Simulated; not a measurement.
# TiAu (Pm-3m): a series of runs

The runs below take TiAu through single point, equation of state, with r2SCAN.

Everything below comes from runs of the program. Logs are shortened: lines on timing, memory, paths and dates and some standing lists are left out, and cuts for length are marked.

## (1) Starting point

It takes space group Pm-3m (No. 221, cubic). Conventional cell: a = 3.254 Å, b = 3.254 Å, c = 3.254 Å, α = 90.00°, β = 90.00°, γ = 90.00°. Around Au (site symmetry m-3m) lie 8 Ti at 2.82 Å. Ti (site symmetry m-3m) is surrounded by 8 Au at 2.82 Å.

Measurements of this composition are mostly on another form, of space group No. 51.

## (2) Single point, r2SCAN, 16.19 Å³/atom (volume scaled by 0.94)

Contents of input.yaml:

```yaml
crystal:
  lattice:
    - [3.1875731978, 0.0, 0.0]
    - [0.0, 3.1875731978, 0.0]
    - [0.0, 0.0, 3.1875731978]
  atoms:
    - { symbol: Au, position: [0.0, 0.0, 0.0] }
    - { symbol: Ti, position: [0.5, 0.5, 0.5] }
hamiltonian:
  xc: r2scan
  pseudopotentials: { kind: paw }
kpoints:
  mp_grid: { grid: [8, 8, 8] }
scf:
  occupations: { method: fermi_dirac, width: 0.05 }
output:
  forces: true
  stress: true
  eigenvalues: true
  write_density: true
  write_potential: true
  elf: true
  volumetric_format: npy
```

Potentials or basis: built-in PAW.

On the command line:

```
> dft run input.yaml --threads 2 --pin off --max-ram 5632MiB --backend cpu --events-out ev --progress --plain --runs-dir out
```

Output:

```text
Warning: RAYON_NUM_THREADS=2 ignored (pool sized by the plan → 2); use --threads N
Engine: dft, x86_64-unknown-linux-gnu
Pseudopotentials: kind: paw
Pseudopotential: Au, paw, valence charge 19, recommended cutoff 500 eV (meta_gga), Au.paw
Pseudopotential: Ti, paw, valence charge 12, recommended cutoff 500 eV (meta_gga), Ti.paw
Functional definition: r2SCAN
  parameter k0 = 0.174
  parameter k1 = 0.065
  parameter a1 = 4.9479
  exchange = r2scan_x(k0 = k0, k1 = k1, a1 = a1)
  correlation = r2scan_c
Crystal: 2 atoms, lattice volume = 32.388 Å³
Basis set: ecut = 500 eV, 799 PW (Γ), exchange–correlation on 96×96×96 points (64 copies of the dense FFT grid, shifted against one another)
Bands: 20, of which v1, the nominal top of the filled ones, is band 16 counted from 1 (15 counted from 0)
Symmetry: 48 space group operations
Space group: Pm-3m (ITA 221), of the structure as read, at distance tolerance 3.2e-5 Å
k-points: 35 of 512
Non-local potential: Au, projectors of the file, l = 0: 3, l = 1: 2, l = 2: 2, l = 3: 1
Non-local potential: Ti, projectors of the file, l = 0: 3, l = 1: 2, l = 2: 3, l = 3: 1
PAW form: soft (Blöchl's): semilocal exchange-correlation on the pseudo side does not see the compensation charge
PAW frozen core: Au, regenerated for the run's functional (the file was generated under x = pbe(κ = 0.804, μ = 0.2195149727645171), c = pbe(β = 0.06672455060314922))
PAW frozen core: Ti, regenerated for the run's functional (the file was generated under x = pbe(κ = 0.804, μ = 0.2195149727645171), c = pbe(β = 0.06672455060314922))
PAW one-centre angular grid: Au, 590 points (default); XC on 160 Gauss nodes
PAW one-centre angular grid: Ti, 590 points (default); XC on 160 Gauss nodes
Initial density: superposition of atomic densities (neutral atoms: chi_scale 0, normalization atom), corrected by the library's trained network
Initial wavefunctions: pseudopotential atomic-orbital guess
Functional: x = r2scan, c = r2scan; τ floored in thin density (d = 2e-4 eV/Å³)
SCF iter   1: F=—  HF=-15668.492138 eV  |F-HF|=—  |Δ(HF+E_count)|=         —  Δρ=2.26e-2  dr2=2.56e-1  dr2_τ=3.54e-2  ethr=1.77e-3  ⟨swp⟩=4.4  Hψ=2677  notcnv=0
preconditioner: auto → none  [metal: Δε(μ)=0.042 eV  Ē_g=7.007 eV  σ=0.050 eV  W_gap=0.21  n_scr=6 (ndim 8)  ℏωp=25.3 eV  f_vac=0.000  D(μ)=3.67/eV (n_scr^D=56)  sad-step TF]
SCF iter   2: F=—  HF=-15668.481753 eV  |F-HF|=—  |Δ(HF+E_count)|=   1.04e-2  Δρ=4.86e-3  dr2=4.63e-3  dr2_τ=6.41e-3  ethr=8.25e-4  ⟨swp⟩=2.0  Hψ=1110  notcnv=0
SCF iter   3: F=—  HF=-15668.485579 eV  |F-HF|=—  |Δ(HF+E_count)|=   3.83e-3  Δρ=3.35e-3  dr2=2.15e-3  dr2_τ=4.28e-4  ethr=1.49e-5  ⟨swp⟩=2.0  Hψ=1125  notcnv=0
SCF iter   4: F=—  HF=-15668.486747 eV  |F-HF|=—  |Δ(HF+E_count)|=   1.17e-3  Δρ=1.13e-3  dr2=2.49e-4  dr2_τ=4.27e-5  ethr=6.92e-6  ⟨swp⟩=2.0  Hψ=1396  notcnv=0
SCF iter   5: F=—  HF=-15668.486795 eV  |F-HF|=—  |Δ(HF+E_count)|=   4.82e-5  Δρ=4.52e-4  dr2=2.35e-5  dr2_τ=2.55e-6  ethr=8.03e-7  ⟨swp⟩=2.0  Hψ=1070  notcnv=0
SCF iter   6: F=—  HF=-15668.486822 eV  |F-HF|=—  |Δ(HF+E_count)|=   2.77e-5  Δρ=9.80e-5  dr2=1.20e-6  dr2_τ=7.65e-8  ethr=7.59e-8  ⟨swp⟩=2.1  Hψ=1113  notcnv=0
SCF iter   7: F=-15668.486824 eV  HF=-15668.486824 eV  |F-HF|=4.05e-8  |Δ(HF+E_count)|=   1.36e-6  Δρ=1.04e-5  dr2=5.29e-8  dr2_τ=1.31e-8  ethr=3.23e-10  ⟨swp⟩=6.1  Hψ=4420  notcnv=0
SCF 1 converged in 7 iterations: F = -15668.486824 eV  dr2 = 5.29e-8
SCF converged after 7 iterations
Free energy (F): -15668.486824 eV
Harris-Foulkes:  -15668.486824 eV  (|F-HF|=4.05e-8)
Internal energy: -15668.456698 eV  (E = F + TS)
E sigma→0 (E₀):  -15668.471761 eV
Entropy (-TS):   -0.030126 eV (-15.063 meV/atom)
Fermi energy:    18.755212 eV
--- Per-component energies (eV) ---
  E_band       = -394.674893
  E_kinetic    = 878.846074
  E_local      = -2541.860195  (includes V_loc(G=0)·N_el)
  E_nonlocal   = 79.058694
  E_hartree    = 1077.242422
  E_xc         = -313.393141
  E_vxc        = -443.867660  (∫ρ·V_xc dr)
  E_paw        = -10785.580017  (= ΣΔE_a)
  E_vpaw       = -552.144617  (= ΣTr[D̂ρ^β])
  E_aug_tail   = 0.000783  (compensation charges beyond the density's cutoff)
  E_vtau       = 30.814876  (kinetic-family band-sum trace: ∫τ·v_τ [+ j·A + Jᵃ·Aᵃ] dr)
  E_ewald      = -4062.341538
  E_core_change = -0.429781  (= ΣΔE_core)
  E_smearing   = -0.030126  (= −TS)
  E_closure    = 0.000000  (closes the sum)
  Σ components = -15668.486824   (vs F -15668.486824, Δ=0.00e0)
--- Forces (eV/Å), atoms counted from 1 ---
  atom   1  Au     0.00000000     0.00000000    -0.00000000
  atom   2  Ti     0.00000000    -0.00000000     0.00000000
  max |Σ_I F_I| component: 2.20e-29 eV/Å
--- Stress (GPa, compression-positive) ---
        8.793506       0.000000       0.000000
       -0.000000       8.793506      -0.000000
        0.000000      -0.000000       8.793506
  P = ⅓ Tr σ = 8.7935 GPa (87.935 kbar)
--- Band table (eV; the first three rows and the last of 35) ---
  k-point 0: bands = ["-90.0108", "-41.1460", "-40.8108", "-40.8108", "-40.8108", "-16.2613", "-16.2613", "-16.2613", "9.1096", "11.6429", "11.6429", "13.8620", "13.8620", "13.8620", "19.0507", "19.0507", "20.9472", "20.9472", "20.9472", "25.9869"]
  k-point 1: bands = ["-90.0107", "-41.1526", "-40.8104", "-40.8104", "-40.8076", "-16.2866", "-16.2602", "-16.2602", "9.4090", "11.7316", "11.8259", "13.7918", "13.7918", "13.9063", "18.8789", "19.0804", "20.5248", "20.5248", "20.8612", "24.6851"]
  k-point 2: bands = ["-90.0104", "-41.1683", "-40.8092", "-40.8092", "-40.7999", "-16.3472", "-16.2574", "-16.2574", "10.2068", "11.9625", "12.3662", "13.6273", "13.6273", "14.0174", "18.4497", "18.8550", "19.7718", "19.7718", "20.6504", "22.6113"]
  k-point 34: bands = ["-90.0081", "-41.1044", "-40.8428", "-40.8428", "-40.8428", "-16.3927", "-16.3927", "-16.3927", "12.3179", "12.3179", "12.3179", "15.0676", "15.0676", "16.5255", "16.5255", "16.5255", "21.2020", "21.2020", "21.4627", "26.8335"]
```

rho_z.tsv:

```text
# z_ang	rho[e/angstrom^3]
# format = dft-planar-average/11
# lattice	3.187573198	0.000000000	0.000000000
# lattice	0.000000000	3.187573198	0.000000000
# lattice	0.000000000	0.000000000	3.187573198
# sites	2
# site	79	0.000000000	0.000000000	0.000000000
# site	22	1.593786599	1.593786599	1.593786599
0.000000	1.742335e0
0.132816	1.660156e0
0.265631	1.443451e0
0.398447	1.157964e0
0.531262	8.680102e-1
0.664078	6.249692e-1
[... 16 lines left out ...]
2.921942	1.443451e0
3.054758	1.660156e0
```

Run time: 0.99 s. Hardware: 2 threads of AMD EPYC 9R45 (Zen 5), shared host; peak memory 0.41 GiB.

Results:

- Free energy: -15668.4868 eV
- Pressure: 8.8 GPa
- Band gap on the k mesh: none (metal or under the smearing width)

Caveat: the PAW data sets come from PBE, with cores solved anew for the run's functional, which leaves a small shift of forces and pressure.

## (3) Single point, r2SCAN, 16.54 Å³/atom (volume scaled by 0.96)

input.yaml, as its differences from that of step 2:

```diff
@@ -2,5 +2,5 @@
   lattice:
-    - [3.1875731978, 0.0, 0.0]
-    - [0.0, 3.1875731978, 0.0]
-    - [0.0, 0.0, 3.1875731978]
+    - [3.2100216359, 0.0, 0.0]
+    - [0.0, 3.2100216359, 0.0]
+    - [0.0, 0.0, 3.2100216359]
   atoms:
```

Potentials or basis: built-in PAW.

On the command line:

```
> dft run input.yaml --threads 2 --pin off --max-ram 5632MiB --backend cpu --events-out ev --progress --plain --runs-dir out
```

It took 1.1 s on 2 threads of AMD EPYC 9R45 (Zen 5), shared host; peak memory 0.41 GiB.

Results (log left out):

- Free energy: -15668.5161 eV
- Pressure: 4.9 GPa
- Band gap on the k mesh: none (metal or under the smearing width)

Caveat: the PAW data sets come from PBE, with cores solved anew for the run's functional, which leaves a small shift of forces and pressure.

## (4) Single point, r2SCAN, 16.88 Å³/atom (volume scaled by 0.98)

Contents of input.yaml:

```yaml
crystal:
  lattice:
    - [3.2321604158, 0.0, 0.0]
    - [0.0, 3.2321604158, 0.0]
    - [0.0, 0.0, 3.2321604158]
  atoms:
    - { symbol: Au, position: [0.0, 0.0, 0.0] }
    - { symbol: Ti, position: [0.5, 0.5, 0.5] }
hamiltonian:
  xc: r2scan
  pseudopotentials: { kind: paw }
kpoints:
  mp_grid: { grid: [8, 8, 8] }
scf:
  occupations: { method: fermi_dirac, width: 0.05 }
output:
  forces: true
  stress: true
  eigenvalues: true
```

On the command line:

```
> dft run input.yaml --threads 2 --pin off --max-ram 5632MiB --backend cpu --events-out ev --progress --plain --runs-dir out
```

It took 0.91 s on 2 threads of AMD EPYC 9R45 (Zen 5), shared host; peak memory 0.41 GiB.

The run converged. Its results:

* Free energy: -15668.5294 eV
* Pressure: 1.4 GPa
* Band gap on the k mesh: none (metal or under the smearing width)

Caveat: the PAW data sets come from PBE, with cores solved anew for the run's functional, which leaves a small shift of forces and pressure.

## (5) Single point, r2SCAN, 17.23 Å³/atom

input.yaml, as its differences from that of step 4:

```diff
@@ -2,5 +2,5 @@
   lattice:
-    - [3.2321604158, 0.0, 0.0]
-    - [0.0, 3.2321604158, 0.0]
-    - [0.0, 0.0, 3.2321604158]
+    - [3.254, 0.0, 0.0]
+    - [0.0, 3.254, 0.0]
+    - [0.0, 0.0, 3.254]
   atoms:
```

On the command line:

```
> dft run input.yaml --threads 2 --pin off --max-ram 5632MiB --backend cpu --events-out ev --progress --plain --runs-dir out
```

It took 0.88 s on 2 threads of AMD EPYC 9R45 (Zen 5), shared host; peak memory 0.41 GiB.

Results (log left out):

- Free energy: -15668.5285 eV
- Pressure: -1.7 GPa
- Band gap on the k mesh: none (metal or under the smearing width)

Caveat: the PAW data sets come from PBE, with cores solved anew for the run's functional, which leaves a small shift of forces and pressure.

## (6) Single point, r2SCAN, 17.57 Å³/atom (volume scaled by 1.02)

input.yaml, as its differences from that of step 5:

```diff
@@ -2,5 +2,5 @@
   lattice:
-    - [3.254, 0.0, 0.0]
-    - [0.0, 3.254, 0.0]
-    - [0.0, 0.0, 3.254]
+    - [3.2755502969, 0.0, 0.0]
+    - [0.0, 3.2755502969, 0.0]
+    - [0.0, 0.0, 3.2755502969]
   atoms:
```

Potentials or basis: built-in PAW.

On the command line:

```
> dft run input.yaml --threads 2 --pin off --max-ram 5632MiB --backend cpu --events-out ev --progress --plain --runs-dir out
```

Wall time 0.93 s (2 threads of AMD EPYC 9R45 (Zen 5), shared host); peak memory 0.41 GiB.

Results (log left out):

```
Free energy            : -15668.5149 eV
Pressure               : -4.5 GPa
Band gap on the k mesh : none (metal or under the smearing width)
```

Caveat: the PAW data sets come from PBE, with cores solved anew for the run's functional, which leaves a small shift of forces and pressure.

## (7) Single point, r2SCAN, 17.92 Å³/atom (volume scaled by 1.04)

input.yaml, as its differences from that of step 6:

```diff
@@ -2,5 +2,5 @@
   lattice:
-    - [3.2755502969, 0.0, 0.0]
-    - [0.0, 3.2755502969, 0.0]
-    - [0.0, 0.0, 3.2755502969]
+    - [3.2968207, 0.0, 0.0]
+    - [0.0, 3.2968207, 0.0]
+    - [0.0, 0.0, 3.2968207]
   atoms:
@@ -19 +19,5 @@
   eigenvalues: true
+  write_density: true
+  write_potential: true
+  elf: true
+  volumetric_format: npy
```

On the command line:

```
> dft run input.yaml --threads 2 --pin off --max-ram 5632MiB --backend cpu --events-out ev --progress --plain --runs-dir out
```

Run time: 1.3 s. Hardware: 2 threads of AMD EPYC 9R45 (Zen 5), shared host; peak memory 0.42 GiB.

The run converged. Its results:

* Free energy: -15668.4901 eV
* Pressure: -7.0 GPa
* Band gap on the k mesh: none (metal or under the smearing width)

Caveat: the PAW data sets come from PBE, with cores solved anew for the run's functional, which leaves a small shift of forces and pressure.

## (8) Single point, r2SCAN, 18.26 Å³/atom (volume scaled by 1.06)

input.yaml, as its differences from that of step 7:

```diff
@@ -2,5 +2,5 @@
   lattice:
-    - [3.2968207, 0.0, 0.0]
-    - [0.0, 3.2968207, 0.0]
-    - [0.0, 0.0, 3.2968207]
+    - [3.3178201242, 0.0, 0.0]
+    - [0.0, 3.3178201242, 0.0]
+    - [0.0, 0.0, 3.3178201242]
   atoms:
@@ -19,5 +19 @@
   eigenvalues: true
-  write_density: true
-  write_potential: true
-  elf: true
-  volumetric_format: npy
```

On the command line:

```
> dft run input.yaml --threads 2 --pin off --max-ram 5632MiB --backend cpu --events-out ev --progress --plain --runs-dir out
```

Wall time 1.1 s (2 threads of AMD EPYC 9R45 (Zen 5), shared host); peak memory 0.42 GiB.

It converged, with:

* Free energy: -15668.4552 eV
* Pressure: -9.2 GPa
* Band gap on the k mesh: none (metal or under the smearing width)

Caveat: the PAW data sets come from PBE, with cores solved anew for the run's functional, which leaves a small shift of forces and pressure.

## (9) Equation of state, r2SCAN

Potentials or basis: built-in PAW.

This step only gathers the single runs of the series.

Results:

- Equilibrium volume: 17.03 Å³/atom
- Bulk modulus: 155 GPa
- Pressure derivative of the bulk modulus: 4.7

Energy against volume, from the lowest point:
```csv
volume (Å³/atom),energy (meV/atom)
16.194,21.28
16.538,6.66
16.883,0.00
17.228,0.46
17.572,7.24
17.917,19.65
18.261,37.07
```

Caveat: the PAW data sets were made with another functional, which shifts forces and pressure a little.
